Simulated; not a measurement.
# Mn$_{3}$Al: iterations to self-consistency

All numbers below come from an electronic-structure code, DFT PBEsol, scalar-relativistic, plane waves, PAW.

```
Mn Al
1.0
     0.00000    2.85803    2.85803
     2.85803    0.00000    2.85803
     2.85803    2.85803    0.00000
Mn Al
3 1
Direct
  0.75000 0.75000 0.75000
  0.25000 0.25000 0.25000
  0.00000 0.00000 0.00000
  0.50000 0.50000 0.50000
```

| Item | Value |
| --- | --- |
| plane-wave cutoff | 420 eV |
| Γ-centred k-mesh | 12×12×12 |
| occupation rule | Gaussian smearing, 0.1 eV |
| list of starting moments (μB, in atom order) | -1.26 -1.26 2.54 0 |
| check for lower electronic states after the SCF | off |

Each run starts from superposed atomic densities and uses the program's default quasi-Newton mixer with a history of 8, at most 120 iterations and the default threshold on the density residual; only the mixing preconditioner differs.

```
mixing preconditioner iterations converged density residual (eV) at iterations 1, 3, 5
           kerker-dos          26        yes                               5.8 0.77 0.065
                 ldos          16        yes                                 5.8 1 0.0061
         local-kerker          19        yes                               5.8 2.9 0.0056
                resta          19        yes                                5.8 3.2 0.028
```

Cost: 4 runs of about 2.1 core-minutes in all, on Intel Xeon Platinum 8259CL (Skylake/Cascade Lake) (shared hosts).